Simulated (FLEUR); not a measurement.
# Ti3Si (Fm-3m) in FLEUR: further runs

One crystal, Ti3Si, is run at these levels: LDA; tasks: band structure, equation of state.

Program: FLEUR MaX-R8.1 (later development tree). These are calculated values, not measurements. Logs are shortened: lines on timing, memory, paths and dates and some standing lists are left out, and cuts for length are marked.

## Step 1: Starting point

It takes space group Fm-3m (No. 225, cubic). The conventional cell has a = 6.289 Å, b = 6.289 Å, c = 6.289 Å, α = 90.00°, β = 90.00°, γ = 90.00°. Ti (site symmetry m-3m) is surrounded by 8 Ti at 2.72 Å. Ti (site symmetry -43m) has 4 Ti at 2.72 Å and 4 Si at 2.72 Å as nearest neighbours. Si (site symmetry m-3m) is surrounded by 8 Ti at 2.72 Å.

The cell comes from a database or a generator and needn't be the stable form of this composition.

## Step 2: Band structure, LDA

The input, inp.xml:

```xml
<?xml version="1.0" encoding="UTF-8" standalone="no"?>
<fleurInput fleurInputVersion="0.39">
   <comment>
      Ti3Si                                                                                               
   </comment>
   <calculationSetup>
      <cutoffs Kmax="4.12" Gmax="12.8" GmaxXC="12.8" numbands="0"/>
      <scfLoop itmax="60" minDistance="0.00001" maxIterBroyd="15" imix="Anderson" alpha="0.05" precondParam="0.0" spinf="2.0" sdNocoIR="T"/>
      <coreElectrons ctail="T" frcor="F" kcrel="0" coretail_lmax="0"/>
      <xcFunctional name="vwn" relativisticCorrections="F"/>
      <magnetism jspins="1"/>
      <soc l_soc="F" theta="0.0" phi="0.0" spav="F"/>
      <expertModes spex="0" secvar="F"/>
      <geometryOptimization l_f="F" forcealpha="1.0" forcemix="BFGS" epsdisp="0.00001" epsforce="0.00001"/>
      <ldaU l_linMix="F" mixParam="0.05" spinf="1.0"/>
   </calculationSetup>
   <cell>
      <bzIntegration valenceElectrons="48.0" mode="hist" fermiSmearingEnergy="0.00183747">
         <kPointListSelection listName="default-1"/>
         <!-- k-points included here -->
         <xi:include xmlns:xi="http://www.w3.org/2001/XInclude" href="kpts.xml"> </xi:include>
      </bzIntegration>
      <!-- symmetry operations included here -->
      <xi:include xmlns:xi="http://www.w3.org/2001/XInclude" href="sym.xml"> </xi:include>
      <bulkLattice scale="1.0">
         <bravaisMatrix>
[... 35 lines left out ...]
         <lo type="SCLO" l="2" n="3" eDeriv="2"/>
         <lo type="SCLO" l="3" n="4" eDeriv="2"/>
      </species>
   </atomSpecies>
   <atomGroups>
      <atomGroup species="Titanium (Ti)">
         <relPos label="                   1">.0000000000 .0000000000 .0000000000</relPos>
         <force calculate="T" relaxXYZ="TTT"/>
      </atomGroup>
      <atomGroup species="Titanium (Ti)">
         <relPos label="                   2">1.000/4.000 1.000/4.000 1.000/4.000</relPos>
         <relPos label="                   3">-1.000/4.000 -1.000/4.000 -1.000/4.000</relPos>
         <force calculate="T" relaxXYZ="TTT"/>
      </atomGroup>
      <atomGroup species="Silicon (Si)">
         <relPos label="                   4">1.000/2.000 1.000/2.000 1.000/2.000</relPos>
         <force calculate="T" relaxXYZ="TTT"/>
      </atomGroup>
   </atomGroups>
   <output dos="F" band="F" slice="F">
      <checks vchk="F" cdinf="F"/>
      <bandDOS minEnergy="-.5*Htr" maxEnergy="0.5*Htr" sigma="0.015" storeEVData="T"/>
      <vacuumDOS vacdos="F" integ="F" star="F" nstars="0" locx1="0.0" locy1="0.0" locx2="0.0" locy2="0.0" nstm="0" tworkf="0.0"/>
      <unfoldingBand unfoldBand="F" supercellX="1" supercellY="1" supercellZ="1"/>
      <plotting iplot="0" polar="F">
         <plot TwoD="T" vec1="  1.0  0.0  0.0" vec2="  0.0  1.0  0.0" vec3="  0.0  0.0  1.0" zero="  0.0  0.0  0.0" file="plot"/>
      </plotting>
      <chargeDensitySlicing numkpt="0" minEigenval="0.0" maxEigenval="0.0" nnne="0" pallst="F"/>
      <specialOutput eonly="F"/>
      <moessbauerParams electricFieldGradient="T" isomerShift="T" coreHyperfine="T" valenceHyperfine="T"/>
      <magneticCircularDichroism mcd="F" energyLo="-10.0" energyUp="0.0"/>
   </output>
  <!-- We include the file relax.xml here to enable relaxations (see documentation) -->
  <xi:include xmlns:xi="http://www.w3.org/2001/XInclude" href="relax.xml"> <xi:fallback/> </xi:include>
</fleurInput>
```

The input, crystal.txt:

```
Ti3Si
&input cartesian=F /
0.0000000000  3.1443560000  3.1443560000
3.1443560000  0.0000000000  3.1443560000
3.1443560000  3.1443560000  0.0000000000
1.8897261246
1.0 1.0 1.0

4
22 0.0000000000  0.0000000000  0.0000000000
22 0.2500000000  0.2500000000  0.2500000000
22 0.7500000000  0.7500000000  0.7500000000
14 0.5000000000  0.5000000000  0.5000000000

&kpt div1=7 div2=7 div3=7 gamma=T /
```

The input, inp.xml (bands):

```
<?xml version="1.0" encoding="UTF-8" standalone="no"?>
<fleurInput fleurInputVersion="0.39">
   <comment>
      Ti3Si                                                                                               
   </comment>
   <calculationSetup>
      <cutoffs Kmax="4.12" Gmax="12.8" GmaxXC="12.8" numbands="0"/>
      <scfLoop itmax="60" minDistance="0.00001" maxIterBroyd="15" imix="Anderson" alpha="0.05" precondParam="0.0" spinf="2.0" sdNocoIR="T"/>
      <coreElectrons ctail="T" frcor="F" kcrel="0" coretail_lmax="0"/>
      <xcFunctional name="vwn" relativisticCorrections="F"/>
      <magnetism jspins="1"/>
      <soc l_soc="F" theta="0.0" phi="0.0" spav="F"/>
      <expertModes spex="0" secvar="F"/>
      <geometryOptimization l_f="F" forcealpha="1.0" forcemix="BFGS" epsdisp="0.00001" epsforce="0.00001"/>
      <ldaU l_linMix="F" mixParam="0.05" spinf="1.0"/>
   </calculationSetup>
   <cell>
      <bzIntegration valenceElectrons="48.0" mode="hist" fermiSmearingEnergy="0.00183747">
         <kPointListSelection listName="path-1"/>
         <!-- k-points included here -->
         <xi:include xmlns:xi="http://www.w3.org/2001/XInclude" href="kpts.xml"> </xi:include>
      </bzIntegration>
      <!-- symmetry operations included here -->
      <xi:include xmlns:xi="http://www.w3.org/2001/XInclude" href="sym.xml"> </xi:include>
      <bulkLattice scale="1.0">
         <bravaisMatrix>
[... 35 lines left out ...]
         <lo type="SCLO" l="2" n="3" eDeriv="2"/>
         <lo type="SCLO" l="3" n="4" eDeriv="2"/>
      </species>
   </atomSpecies>
   <atomGroups>
      <atomGroup species="Titanium (Ti)">
         <relPos label="                   1">.0000000000 .0000000000 .0000000000</relPos>
         <force calculate="T" relaxXYZ="TTT"/>
      </atomGroup>
      <atomGroup species="Titanium (Ti)">
         <relPos label="                   2">1.000/4.000 1.000/4.000 1.000/4.000</relPos>
         <relPos label="                   3">-1.000/4.000 -1.000/4.000 -1.000/4.000</relPos>
         <force calculate="T" relaxXYZ="TTT"/>
      </atomGroup>
      <atomGroup species="Silicon (Si)">
         <relPos label="                   4">1.000/2.000 1.000/2.000 1.000/2.000</relPos>
         <force calculate="T" relaxXYZ="TTT"/>
      </atomGroup>
   </atomGroups>
   <output dos="F" band="T" slice="F">
      <checks vchk="F" cdinf="F"/>
      <bandDOS minEnergy="-.5*Htr" maxEnergy="0.5*Htr" sigma="0.015" storeEVData="T"/>
      <vacuumDOS vacdos="F" integ="F" star="F" nstars="0" locx1="0.0" locy1="0.0" locx2="0.0" locy2="0.0" nstm="0" tworkf="0.0"/>
      <unfoldingBand unfoldBand="F" supercellX="1" supercellY="1" supercellZ="1"/>
      <plotting iplot="0" polar="F">
         <plot TwoD="T" vec1="  1.0  0.0  0.0" vec2="  0.0  1.0  0.0" vec3="  0.0  0.0  1.0" zero="  0.0  0.0  0.0" file="plot"/>
      </plotting>
      <chargeDensitySlicing numkpt="0" minEigenval="0.0" maxEigenval="0.0" nnne="0" pallst="F"/>
      <specialOutput eonly="F"/>
      <moessbauerParams electricFieldGradient="T" isomerShift="T" coreHyperfine="T" valenceHyperfine="T"/>
      <magneticCircularDichroism mcd="F" energyLo="-10.0" energyUp="0.0"/>
   </output>
  <!-- We include the file relax.xml here to enable relaxations (see documentation) -->
  <xi:include xmlns:xi="http://www.w3.org/2001/XInclude" href="relax.xml"> <xi:fallback/> </xi:include>
</fleurInput>
```

Potentials or basis: all-electron, FLAPW.

Started as:

```console
> inpgen -f crystal.txt -profile fastHighL
> # inp.xml edited to the form shown
> fleur_MPI
> fleur_MPI   # second run, on inp.xml (bands)
```

Standard output:

```text
Welcome to FLEUR        (www.flapw.de)
      MaX-Release 8.1          (www.max-centre.eu)

 ========== k-point set info ==========
 Selected k-point list: default-1
 k-point list type: mesh
 7 x 7 x 7
 Number of k points: 20

 ------------Calculation Setup---------------------------
 Number of MPI-tasks      :            1
 Number of PE/node        :            1
 Number of OMP-threads    :            1
 Most efficient MPI parallelization for:
           1           2           4           5          10          20
 Additional eigenvalue parallelization possible
 Number of basis functions:          671
 Approximate size of matrices (H+S) per k-point:         0.007 GB
 --------------------------------------------------------
 Iteration:     1   Distance:       8.35445795 me/bohr^3
 Iteration:     2   Distance:       6.86930063 me/bohr^3
 Iteration:     3   Distance:       5.25866639 me/bohr^3
 Iteration:     4   Distance:       2.75260432 me/bohr^3
 Iteration:     5   Distance:       2.45441460 me/bohr^3
 Iteration:     6   Distance:       1.03290076 me/bohr^3
 Iteration:     7   Distance:       2.29713329 me/bohr^3
 Iteration:     8   Distance:       0.22815673 me/bohr^3
 Iteration:     9   Distance:       0.09827274 me/bohr^3
 Iteration:    10   Distance:       0.00905693 me/bohr^3
 Iteration:    11   Distance:       0.02034835 me/bohr^3
 Iteration:    12   Distance:       0.00536120 me/bohr^3
 Iteration:    13   Distance:       0.00174090 me/bohr^3
 Iteration:    14   Distance:       0.00046265 me/bohr^3
 Iteration:    15   Distance:       0.00012561 me/bohr^3
 Iteration:    16   Distance:       0.00005360 me/bohr^3
 Iteration:    17   Distance:       0.00001504 me/bohr^3
 Iteration:    18   Distance:       0.00000743 me/bohr^3

 ********************************************************************
 Run finished successfully
 Stop message:
   all done
 ********************************************************************
```

Run time: 97 s. Hardware: 1 thread of Intel Xeon Platinum 8259CL at 2.50GHz (Skylake/Cascade Lake), shared host; peak memory 0.08 GiB.

Results:

- Free energy: -77420.3775 eV
- Band gap along the path: none (metal or under the smearing width)
- Valence electrons inside the program's atomic spheres: Ti 10.51, 10.42; Si 10.71 (radii Ti 2.38, Si 2.38 bohr)

Levels at the corners of the path, in eV from the Fermi level:
```
point  band 20  band 21  band 22  band 23  band 24  band 25  band 26  band 27  band 28  band 29
    Γ    -2.70    -1.99    -1.99    -0.01    -0.01    -0.01     2.06     2.27     2.27     2.27
    X    -2.12    -1.83    -1.83    -0.28    -0.23    -0.23     1.07     1.24     1.24     2.33
    W    -2.68    -1.66    -0.53    -0.53    -0.01     0.50     0.50     0.74     1.55     2.25
    K    -2.30    -1.84    -0.65    -0.53     0.07     0.30     0.64     0.88     1.40     2.07
    Γ    -2.70    -1.99    -1.99    -0.01    -0.01    -0.01     2.06     2.27     2.27     2.27
    L    -2.86    -0.50    -0.45    -0.45    -0.17    -0.17     0.62     0.90     0.90     2.71
    U    -2.30    -1.84    -0.65    -0.53     0.07     0.30     0.64     0.88     1.40     2.07
    W    -2.68    -1.66    -0.53    -0.53    -0.01     0.50     0.50     0.74     1.55     2.25
    L    -2.86    -0.50    -0.45    -0.45    -0.17    -0.17     0.62     0.90     0.90     2.71
    K    -2.30    -1.84    -0.65    -0.53     0.07     0.30     0.64     0.88     1.40     2.07
    U    -2.30    -1.84    -0.65    -0.53     0.07     0.30     0.64     0.88     1.40     2.07
    X    -2.12    -1.83    -1.83    -0.28    -0.23    -0.23     1.07     1.24     1.24     2.33
```

Core levels (eV from the Fermi level):
| atom | levels |
| --- | --- |
| 1 Ti | 1s1/2 -4848.5, 2s1/2 -528.6, 2p1/2 -440.9, 2p3/2 -435.2 |
| 2 Ti | 1s1/2 -4848.8, 2s1/2 -529.0, 2p1/2 -441.3, 2p3/2 -435.6 |
| 3 Ti | 1s1/2 -4848.8, 2s1/2 -529.0, 2p1/2 -441.3, 2p3/2 -435.6 |
| 4 Si | 1s1/2 -1772.5 |

## Step 3: Equation of state, LDA, 14.61 Å³/atom (volume scaled by 0.94)

Changes to inp.xml since step 2:

```diff
@@ -6,3 +6,3 @@
    <calculationSetup>
-      <cutoffs Kmax="4.12" Gmax="12.8" GmaxXC="12.8" numbands="0"/>
+      <cutoffs Kmax="4.24" Gmax="13.2" GmaxXC="13.2" numbands="0"/>
       <scfLoop itmax="60" minDistance="0.00001" maxIterBroyd="15" imix="Anderson" alpha="0.05" precondParam="0.0" spinf="2.0" sdNocoIR="T"/>
@@ -24,3 +24,3 @@
       <xi:include xmlns:xi="http://www.w3.org/2001/XInclude" href="sym.xml"> </xi:include>
-      <bulkLattice scale="1.0">
+      <bulkLattice scale="0.9795861087">
          <bravaisMatrix>
@@ -34,3 +34,3 @@
       <species name="Titanium (Ti)" element="Ti" atomicNumber="22">
-         <mtSphere radius="2.38" gridPoints="787" logIncrement="0.015"/>
+         <mtSphere radius="2.31" gridPoints="787" logIncrement="0.015"/>
          <atomicCutoffs lmax="10" lnonsphr="10"/>
@@ -50,3 +50,3 @@
       <species name="Silicon (Si)" element="Si" atomicNumber="14">
-         <mtSphere radius="2.38" gridPoints="787" logIncrement="0.015"/>
+         <mtSphere radius="2.31" gridPoints="787" logIncrement="0.015"/>
          <atomicCutoffs lmax="10" lnonsphr="10"/>
```

Potentials or basis: all-electron, FLAPW.

Started as:

```console
> inpgen -f crystal.txt -profile fastHighL
> # inp.xml edited to the form shown
> fleur_MPI
```

Standard output:

```text
Welcome to FLEUR        (www.flapw.de)
      MaX-Release 8.1          (www.max-centre.eu)

 ========== k-point set info ==========
 Selected k-point list: default-1
 k-point list type: mesh
 7 x 7 x 7
 Number of k points: 20

 ------------Calculation Setup---------------------------
 Number of MPI-tasks      :            1
 Number of PE/node        :            1
 Number of OMP-threads    :            1
 Most efficient MPI parallelization for:
           1           2           4           5          10          20
 Additional eigenvalue parallelization possible
 Number of basis functions:          671
 Approximate size of matrices (H+S) per k-point:         0.007 GB
 --------------------------------------------------------
 Iteration:     1   Distance:       8.48974884 me/bohr^3
 Iteration:     2   Distance:       7.04958537 me/bohr^3
 Iteration:     3   Distance:       5.32187071 me/bohr^3
 Iteration:     4   Distance:       2.74573210 me/bohr^3
 Iteration:     5   Distance:       2.67950363 me/bohr^3
 Iteration:     6   Distance:       1.12793927 me/bohr^3
 Iteration:     7   Distance:       1.76212508 me/bohr^3
 Iteration:     8   Distance:       0.21390326 me/bohr^3
 Iteration:     9   Distance:       0.06915182 me/bohr^3
 Iteration:    10   Distance:       0.00751754 me/bohr^3
 Iteration:    11   Distance:       0.01033894 me/bohr^3
 Iteration:    12   Distance:       0.00610342 me/bohr^3
 Iteration:    13   Distance:       0.00111606 me/bohr^3
 Iteration:    14   Distance:       0.00062230 me/bohr^3
 Iteration:    15   Distance:       0.00011561 me/bohr^3
 Iteration:    16   Distance:       0.00005389 me/bohr^3
 Iteration:    17   Distance:       0.00001517 me/bohr^3
 Iteration:    18   Distance:       0.00000782 me/bohr^3

 ********************************************************************
 Run finished successfully
 Stop message:
   all done
 ********************************************************************
```

It took 98 s on 1 thread of Intel Xeon Platinum 8259CL at 2.50GHz (Skylake/Cascade Lake), shared host; peak memory 0.09 GiB.

Results:

```
Free energy                                           : -77420.5025 eV
Band gap on the k mesh                                : none (metal or under the smearing width)
Valence electrons inside the program's atomic spheres : Ti 10.43, 10.35; Si 10.61 (radii Ti 2.31, Si 2.31 bohr)
```

## Step 4: Equation of state, LDA, 14.92 Å³/atom (volume scaled by 0.96)

Changes to inp.xml since step 3:

```diff
@@ -24,3 +24,3 @@
       <xi:include xmlns:xi="http://www.w3.org/2001/XInclude" href="sym.xml"> </xi:include>
-      <bulkLattice scale="0.9795861087">
+      <bulkLattice scale="0.9864848297">
          <bravaisMatrix>
```

Started as:

```console
> inpgen -f crystal.txt -profile fastHighL
> # inp.xml edited to the form shown
> fleur_MPI
```

Run time: 76 s. Hardware: 1 thread of Intel Xeon Platinum 8259CL at 2.50GHz (Skylake/Cascade Lake), shared host; peak memory 0.09 GiB.

The run converged. Its results:

* Free energy: -77420.4821 eV
* Band gap on the k mesh: none (metal or under the smearing width)
* Valence electrons inside the program's atomic spheres: Ti 10.40, 10.32; Si 10.57 (radii Ti 2.31, Si 2.31 bohr)

## Step 5: Equation of state, LDA, 15.54 Å³/atom

Changes to inp.xml since step 4:

```diff
@@ -24,3 +24,3 @@
       <xi:include xmlns:xi="http://www.w3.org/2001/XInclude" href="sym.xml"> </xi:include>
-      <bulkLattice scale="0.9864848297">
+      <bulkLattice scale="1.0000000000">
          <bravaisMatrix>
```

Started as:

```console
> inpgen -f crystal.txt -profile fastHighL
> # inp.xml edited to the form shown
> fleur_MPI
```

Run time: 80 s. Hardware: 1 thread of Intel Xeon Platinum 8259CL at 2.50GHz (Skylake/Cascade Lake), shared host; peak memory 0.09 GiB.

It converged, with:

```yaml
Free_energy: -77420.3781 eV
Band_gap_on_the_k_mesh: none (metal or under the smearing width)
Valence_electrons_inside_the_program's_atomic_spheres: Ti 10.35, 10.27; Si 10.52 (radii Ti 2.31, Si 2.31 bohr)
```

## Step 6: Equation of state, LDA, 16.17 Å³/atom (volume scaled by 1.04)

Changes to inp.xml since step 5:

```diff
@@ -24,3 +24,3 @@
       <xi:include xmlns:xi="http://www.w3.org/2001/XInclude" href="sym.xml"> </xi:include>
-      <bulkLattice scale="1.0000000000">
+      <bulkLattice scale="1.0131594038">
          <bravaisMatrix>
```

Potentials or basis: all-electron, FLAPW.

Started as:

```console
> inpgen -f crystal.txt -profile fastHighL
> # inp.xml edited to the form shown
> fleur_MPI
```

It took 92 s on 1 thread of Intel Xeon Platinum 8259CL at 2.50GHz (Skylake/Cascade Lake), shared host; peak memory 0.09 GiB.

The run converged. Its results:

| Item | Value |
| --- | --- |
| Free energy | -77420.2030 eV |
| Band gap on the k mesh | none (metal or under the smearing width) |
| Valence electrons inside the program's atomic spheres | Ti 10.31, 10.22; Si 10.47 (radii Ti 2.31, Si 2.31 bohr) |

## Step 7: Equation of state, LDA, 16.48 Å³/atom (volume scaled by 1.06)

Changes to inp.xml since step 6:

```diff
@@ -24,3 +24,3 @@
       <xi:include xmlns:xi="http://www.w3.org/2001/XInclude" href="sym.xml"> </xi:include>
-      <bulkLattice scale="1.0131594038">
+      <bulkLattice scale="1.0196128224">
          <bravaisMatrix>
```

Started as:

```console
> inpgen -f crystal.txt -profile fastHighL
> # inp.xml edited to the form shown
> fleur_MPI
```

Wall time 96 s (1 thread of Intel Xeon Platinum 8259CL at 2.50GHz (Skylake/Cascade Lake), shared host); peak memory 0.09 GiB.

It converged, with:

```yaml
Free_energy: -77420.0933 eV
Band_gap_on_the_k_mesh: none (metal or under the smearing width)
Valence_electrons_inside_the_program's_atomic_spheres: Ti 10.29, 10.20; Si 10.45 (radii Ti 2.31, Si 2.31 bohr)
```

## Step 8: Equation of state, LDA

Potentials or basis: all-electron, FLAPW.

No new run: the results of the series are fitted here.

Results:

```yaml
Equilibrium_volume: "14.50 Å³/atom (rough: see the caveat)"
Bulk_modulus: 152 GPa (rough)
```

Energy against volume, from the lowest point:
```csv
volume (Å³/atom),energy (meV/atom)
14.611,0.00
14.922,5.09
15.544,31.11
16.166,74.88
16.477,102.30
```

Caveat: the minimum lies near or beyond the end of the volumes run.
